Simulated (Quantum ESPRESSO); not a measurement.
# TiAs (P6_3/mmc) in Quantum ESPRESSO: reference runs

How does TiAs come out in PBEsol? The cell is run as given.

Program: Quantum ESPRESSO 7.5. These are calculated values, not measurements. Logs are shortened: lines on timing, memory, paths and dates and some standing lists are left out, and cuts for length are marked.

### 1 The structure

The structure is hexagonal, space group P6_3/mmc (No. 194). Conventional cell: a = 3.680 Å, b = 3.680 Å, c = 6.024 Å, α = 90.00°, β = 90.00°, γ = 120.00°. Around As (site symmetry -6m2) lie 6 Ti at 2.60 Å. Around Ti (site symmetry -3m) lie 6 As at 2.60 Å.

The cell is a database's computed one.

### 2 Single point, PBEsol

The input, pw.in:

```
&CONTROL
  calculation = 'scf'
  prefix = 'pwscf'
  outdir = './tmp'
  pseudo_dir = './pseudo'
  tprnfor = .true.
  tstress = .true.
  disk_io = 'low'
/
&SYSTEM
  ibrav = 0
  celldm(1) = 8
  nat = 4
  ntyp = 2
  ecutwfc = 45
  ecutrho = 360
  nbnd = 25
  occupations = 'smearing'
  smearing = 'fd'
  degauss = 0.00367493
/
&ELECTRONS
  conv_thr = 8d-10
  electron_maxstep = 120
  mixing_beta = 0.5
/
ATOMIC_SPECIES
As    74.9216 as_pbesol_v1.uspp.F.UPF
Ti    47.8670 ti_pbesol_v1.4.uspp.F.UPF
CELL_PARAMETERS alat
  0.8693183083036   0.0000000000000   0.0000000000000
 -0.4346591541518   0.7528517389669   0.0000000000000
  0.0000000000000   0.0000000000000   1.4228851214419
ATOMIC_POSITIONS crystal
As     0.3333333333    0.6666666667    0.2500000000
As     0.6666666667    0.3333333333    0.7500000000
Ti     0.0000000000    0.0000000000    0.0000000000
Ti     0.0000000000    0.0000000000    0.5000000000
K_POINTS automatic
8 8 5 0 0 0
```

The input, pp_density.in:

```
&INPUTPP
  prefix = 'pwscf'
  outdir = './tmp'
  filplot = 'density.dat'
  plot_num = 0
/
&PLOT
  nfile = 1
  filepp(1) = 'density.dat'
  iflag = 3
  output_format = 6
  fileout = 'density.cube'
/
```

The input, pp_potential.in:

```
&INPUTPP
  prefix = 'pwscf'
  outdir = './tmp'
  filplot = 'potential.dat'
  plot_num = 11
/
&PLOT
  nfile = 1
  filepp(1) = 'potential.dat'
  iflag = 3
  output_format = 6
  fileout = 'potential.cube'
/
```

Potentials or basis: GBRV 1.5 PBEsol.

Run with:

```
$ OMP_NUM_THREADS=1 mpirun -n 2 pw.x -nk 2 -in pw.in > pw.out
$ OMP_NUM_THREADS=1 mpirun -n 1 pp.x -in pp_density.in > pp_density.out
$ OMP_NUM_THREADS=1 mpirun -n 1 pp.x -in pp_potential.in > pp_potential.out
```

pw.out:

```text
This program is part of the open-source Quantum ESPRESSO suite
     for quantum simulation of materials; please cite
         "P. Giannozzi et al., J. Phys.:Condens. Matter 21 395502 (2009);
         "P. Giannozzi et al., J. Phys.:Condens. Matter 29 465901 (2017);
         "P. Giannozzi et al., J. Chem. Phys. 152 154105 (2020);
     in publications or presentations arising from this work. More details at

     Message from routine setup:
     using ibrav=0 with symmetry is DISCOURAGED, use correct ibrav instead

     K-points division:     npool     =       2
     Subspace diagonalization in iterative solution of the eigenvalue problem:
     a serial algorithm will be used

     G-vector sticks info
     --------------------
     sticks:   dense  smooth     PW     G-vecs:    dense   smooth      PW
     Sum        1189     595    187                54885    19459    3141

     Using Slab Decomposition

     bravais-lattice index     =            0
     lattice parameter (alat)  =       8.0000  a.u.
     unit-cell volume          =     476.7910 (a.u.)^3
     number of atoms/cell      =            4
     number of atomic types    =            2
     number of electrons       =        34.00
     number of Kohn-Sham states=           25
     kinetic-energy cutoff     =      45.0000  Ry
     charge density cutoff     =     360.0000  Ry
     scf convergence threshold =      8.0E-10
     mixing beta               =       0.5000
     number of iterations used =            8  plain     mixing
     Exchange-correlation= SLA  PW   PSX  PSC
                           (   1   4  10   8   0   0   0)

     celldm(1)=   8.000000  celldm(2)=   0.000000  celldm(3)=   0.000000
     celldm(4)=   0.000000  celldm(5)=   0.000000  celldm(6)=   0.000000

     crystal axes: (cart. coord. in units of alat)
               a(1) = (   0.869318   0.000000   0.000000 )
               a(2) = (  -0.434659   0.752852   0.000000 )
               a(3) = (   0.000000   0.000000   1.422885 )

     reciprocal axes: (cart. coord. in units 2 pi/alat)
               b(1) = (  1.150327  0.664141 -0.000000 )
               b(2) = (  0.000000  1.328283  0.000000 )
               b(3) = (  0.000000 -0.000000  0.702797 )

     PseudoPot. # 1 for As read from file:
     as_pbesol_v1.uspp.F.UPF
     Pseudo is Ultrasoft + core correction, Zval =  5.0
     Generated by new atomic code, or converted to UPF format
     Using radial grid of  875 points,  6 beta functions with:
                l(1) =   0
                l(2) =   0
                l(3) =   1
                l(4) =   1
                l(5) =   2
                l(6) =   2
     Q(r) pseudized with  8 coefficients,  rinner =    1.300   1.300   1.300
                                                       1.300   1.300

     PseudoPot. # 2 for Ti read from file:
     ti_pbesol_v1.4.uspp.F.UPF
     Pseudo is Ultrasoft + core correction, Zval = 12.0
     Generated by new atomic code, or converted to UPF format
     Using radial grid of  851 points,  6 beta functions with:
                l(1) =   0
                l(2) =   0
                l(3) =   1
                l(4) =   1
                l(5) =   2
                l(6) =   2
     Q(r) pseudized with  6 coefficients,  rinner =    1.000   1.000   1.000
                                                       1.000   1.000

     atomic species   valence    mass     pseudopotential
     As                5.00    74.92160     As( 1.00)
     Ti               12.00    47.86700     Ti( 1.00)

     24 Sym. Ops., with inversion, found (12 have fractional translation)

   Cartesian axes

     site n.     atom                  positions (alat units)
         1        As     tau(   1) = (  -0.0000000   0.5019012   0.3557213  )
         2        As     tau(   2) = (   0.4346592   0.2509506   1.0671638  )
         3        Ti     tau(   3) = (   0.0000000   0.0000000   0.0000000  )
         4        Ti     tau(   4) = (   0.0000000   0.0000000   0.7114426  )

     number of k points=    30  Fermi-Dirac smearing, width (Ry)=  0.0037
                       cart. coord. in units 2pi/alat
        k(    1) = (   0.0000000   0.0000000   0.0000000), wk =   0.0062500
        k(    2) = (   0.0000000   0.0000000   0.1405595), wk =   0.0125000
        k(    3) = (   0.0000000   0.0000000   0.2811190), wk =   0.0125000
        k(    4) = (   0.0000000   0.1660353   0.0000000), wk =   0.0375000
        k(    5) = (   0.0000000   0.1660353   0.1405595), wk =   0.0750000
        k(    6) = (   0.0000000   0.1660353   0.2811190), wk =   0.0750000
[... 22 lines left out ...]
        k(   29) = (   0.2875817   0.6641414   0.1405595), wk =   0.0750000
        k(   30) = (   0.2875817   0.6641414   0.2811190), wk =   0.0750000

     Dense  grid:    54885 G-vectors     FFT dimensions: (  45,  45,  72)

     Smooth grid:    19459 G-vectors     FFT dimensions: (  30,  30,  50)

     Check: negative core charge=   -0.000005

     Initial potential from superposition of free atoms

     starting charge      31.9995, renormalised to      34.0000

     negative rho (up, down):  1.422E-03 0.000E+00
     Starting wfcs are   28 randomized atomic wfcs

     Self-consistent Calculation

     iteration #  1     ecut=    45.00 Ry     beta= 0.50
     Davidson diagonalization with overlap
     ethr =  1.00E-02,  avg # of iterations =  3.1

     negative rho (up, down):  1.455E-03 0.000E+00

     total energy              =    -318.24878999 Ry
     estimated scf accuracy    <       0.74040596 Ry

     iteration #  2     ecut=    45.00 Ry     beta= 0.50
     Davidson diagonalization with overlap
     ethr =  2.18E-03,  avg # of iterations =  4.1

     negative rho (up, down):  1.206E-03 0.000E+00

     total energy              =    -318.34670868 Ry
     estimated scf accuracy    <       0.97639356 Ry
[... 73 lines left out ...]
     iteration # 11     ecut=    45.00 Ry     beta= 0.50
     Davidson diagonalization with overlap
     ethr =  2.94E-11,  avg # of iterations =  3.0

     negative rho (up, down):  1.033E-03 0.000E+00

     total energy              =    -318.53689887 Ry
     estimated scf accuracy    <          1.3E-09 Ry

     iteration # 12     ecut=    45.00 Ry     beta= 0.50
     Davidson diagonalization with overlap
     ethr =  3.92E-12,  avg # of iterations =  4.0

     negative rho (up, down):  1.033E-03 0.000E+00

     End of self-consistent calculation

          k = 0.0000 0.0000 0.0000 (  2443 PWs)   bands (ev):

   -45.8096 -45.7810 -22.2257 -22.2257 -22.2022 -22.1946 -22.1946 -21.9177
    -1.5150   0.5959   5.2994   8.4228   8.4228   9.9296  11.0700  11.0700
    11.2281  11.2281  12.0871  12.1288  12.1288  12.8172  12.8172  14.3999
    16.6103

          k = 0.0000 0.0000 0.1406 (  2442 PWs)   bands (ev):

   -45.8068 -45.7837 -22.2227 -22.2227 -22.1976 -22.1976 -22.1755 -21.9454
    -1.3732   0.2817   5.8252   8.5662   8.5662   9.6603  10.5420  10.5420
    11.1769  11.1769  11.8062  12.2369  12.2369  13.3472  13.3472  13.7434
    16.3463

          k = 0.0000 0.0000 0.2811 (  2448 PWs)   bands (ev):

   -45.7997 -45.7909 -22.2150 -22.2150 -22.2054 -22.2054 -22.1053 -22.0174
    -0.9664  -0.3604   7.0738   8.5516   8.9890   8.9890   9.6678   9.6678
    11.4758  11.4758  11.8897  11.8897  11.9721  12.7527  14.5023  14.5023
    15.5927
[... 52 lines left out ...]
   -45.8027 -45.7798 -22.2792 -22.2461 -22.2360 -22.2085 -22.1612 -21.9381
     0.0047   0.6108   6.1738   6.8344   8.0925   8.5522   8.7669   9.6587
    10.1029  11.7449  12.1319  12.4773  12.6981  13.1639  13.4182  14.2207
    15.4264

          k = 0.0000 0.4981 0.2811 (  2432 PWs)   bands (ev):

   -45.7956 -45.7869 -22.2690 -22.2564 -22.2275 -22.2170 -22.0930 -22.0078
     0.1902   0.4223   6.1843   6.4233   8.6199   8.8420   8.8808   9.2550
    10.6142  11.2333  12.1803  12.3294  12.8532  13.0925  13.9294  14.4968
    14.8605

          k = 0.0000-0.6641 0.0000 (  2424 PWs)   bands (ev):

   -45.8047 -45.7765 -22.2929 -22.2503 -22.2416 -22.2070 -22.1845 -21.9101
     0.4429   0.5527   5.5872   7.5923   7.7764   8.2543   8.3826   9.7467
     9.8679  11.8641  12.3433  12.3732  12.6044  12.8449  13.2719  14.2229
    15.5190

          k = 0.0000-0.6641 0.1406 (  2416 PWs)   bands (ev):

   -45.8020 -45.7792 -22.2888 -22.2543 -22.2383 -22.2103 -22.1587 -21.9368
     0.4632   0.5515   5.6172   6.8373   8.3588   8.4456   8.4849   9.6492
     9.9948  11.7352  12.4024  12.5233  12.6499  12.9541  13.1774  14.3892
    15.2415

          k = 0.0000-0.6641 0.2811 (  2428 PWs)   bands (ev):

   -45.7949 -45.7862 -22.2782 -22.2650 -22.2297 -22.2190 -22.0909 -22.0061
     0.5062   0.5396   5.7745   6.1713   8.6098   8.7565   8.7760   9.2028
    10.6109  11.2985  12.4782  12.5611  12.7744  12.9600  13.6090  14.6229
    14.8718

          k = 0.1438 0.2491 0.0000 (  2445 PWs)   bands (ev):

   -45.8076 -45.7792 -22.2513 -22.2331 -22.2158 -22.2005 -22.1952 -21.9147
    -0.9541   0.6555   6.0065   7.8929   8.3739   8.7842   9.5858   9.6558
    10.3767  11.6558  12.2943  12.3598  12.7457  12.8435  14.2501  14.4642
    15.0709

          k = 0.1438 0.2491 0.1406 (  2440 PWs)   bands (ev):

   -45.8049 -45.7819 -22.2480 -22.2300 -22.2193 -22.2036 -22.1688 -21.9420
    -0.8347   0.4477   6.2713   8.1055   8.2778   8.6799   9.4049   9.5806
    10.7775  11.4649  11.9825  12.2666  12.7264  13.5215  13.9354  13.9732
    14.9189
[... 80 lines left out ...]
   -45.8015 -45.7787 -22.2767 -22.2589 -22.2437 -22.2282 -22.1570 -21.9359
     0.6400   0.6535   6.2059   6.8101   7.2241   8.2604   8.3457   8.7108
    11.4353  11.8375  12.0734  12.4593  12.7704  12.8930  13.1891  14.0235
    14.8732

          k = 0.2876 0.6641 0.2811 (  2413 PWs)   bands (ev):

   -45.7945 -45.7857 -22.2665 -22.2540 -22.2493 -22.2377 -22.0894 -22.0050
     0.6520   0.6574   6.3485   6.5357   7.4573   8.0037   8.6017   8.6135
    11.4133  11.5337  12.1785  12.5490  12.7268  12.9739  13.1878  13.6053
    15.6658

     the Fermi energy is    11.2922 ev

!    total energy              =    -318.53689887 Ry
     estimated scf accuracy    <          8.9E-12 Ry
     smearing contrib. (-TS)   =      -0.00259830 Ry
     internal energy E=F+TS    =    -318.53430057 Ry

     The total energy is F=E-TS. E is the sum of the following terms:
     one-electron contribution =    -100.59179733 Ry
     hartree contribution      =      62.74899345 Ry
     xc contribution           =     -98.56838887 Ry
     ewald contribution        =    -182.12310782 Ry

     convergence has been achieved in  12 iterations

     negative rho (up, down):  1.033E-03 0.000E+00

     Forces acting on atoms (cartesian axes, Ry/au):

     atom    1 type  1   force =     0.00000000    0.00000000   -0.00000000
     atom    2 type  1   force =    -0.00000000   -0.00000000    0.00000000
     atom    3 type  2   force =     0.00000000    0.00000000    0.00000000
     atom    4 type  2   force =     0.00000000    0.00000000    0.00000000

     Total force =     0.000000     Total SCF correction =     0.000000

     Computing stress (Cartesian axis) and pressure

     negative rho (up, down):  1.033E-03 0.000E+00
          total   stress  (Ry/bohr**3)                   (kbar)     P=      -31.62
  -0.00025294  -0.00000000   0.00000000          -37.21       -0.00        0.00
   0.00000000  -0.00025294   0.00000000            0.00      -37.21        0.00
   0.00000000  -0.00000000  -0.00013895            0.00       -0.00      -20.44

=------------------------------------------------------------------------------=
   JOB DONE.
=------------------------------------------------------------------------------=
```

Wall time 31 s (2 MPI ranks of Arm Neoverse V1, shared host); peak memory 0.32 GiB.

What came out:

```
Free energy            : -4333.9153 eV
Pressure               : -3.2 GPa
Band gap on the k mesh : none (metal or under the smearing width)
```

Stress tensor (GPa, compression positive):
```
-3.72  0.00  0.00
 0.00 -3.72  0.00
 0.00  0.00 -2.04
```
